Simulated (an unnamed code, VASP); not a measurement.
# One calculation of HgSe, two programs

```
Hg Se
1.0
     0.00000    3.03900    3.03900
     3.03900    0.00000    3.03900
     3.03900    3.03900    0.00000
Hg Se
1 1
Direct
  0.00000 0.00000 0.00000
  0.75000 0.75000 0.75000
```

Alike in both runs: task single point; functional PBEsol; k mesh 8 × 8 × 8; occupations gaussian, width 0.1 eV; no spin polarisation.

|  | VASP | unnamed code |
| --- | --- | --- |
| version | VASP 6.6.1 | unnamed code |
| potentials or method | VASP PAW PBE potentials, release 54 (Hg, Se) | unnamed-code PAW |
| plane-wave cutoff (eV) | 520 | 420 |
| valence electrons in the cell | 18 | 36 |

The unnamed code gave:

```
gap on the k mesh at the Fermi level (eV) : none
pressure (GPa)                            : 1.5
```

Problem. What did VASP give for the same quantities?

Solution. gap on the k mesh at the Fermi level (eV): none; pressure (GPa): 1.8.

A gap of «none» marks a metal or a gap that the smearing closes. The two sets of potentials don't hold the same shells in valence.

Caveats: the PAW data sets were made with another functional, which shifts forces and pressure a little (VASP); the PAW data sets come from PBE, with cores solved anew for the run's functional, which leaves a small shift of forces and pressure (unnamed code). Spin-orbit coupling is left out, which matters for the levels of Hg.

Time and hardware:

|  | VASP | unnamed code |
| --- | --- | --- |
| wall time | not given | 3.3 s |
| run on | 1 core | 2 threads |
| processor | Intel Xeon 6975P-C (Granite Rapids) | Intel Xeon at 2.5 GHz (Skylake/Cascade Lake) |
| launch command | `python run.py` | `dft run input.yaml --threads 2 --pin off --max-ram 5632MiB --backend cpu --events-out ev --progress --plain --runs-dir out` |

Each time is that of a single run on a shared host, so it is rough. A time includes anything else that the run computed. The unnamed code was a development build. These times show the scale of the cost.
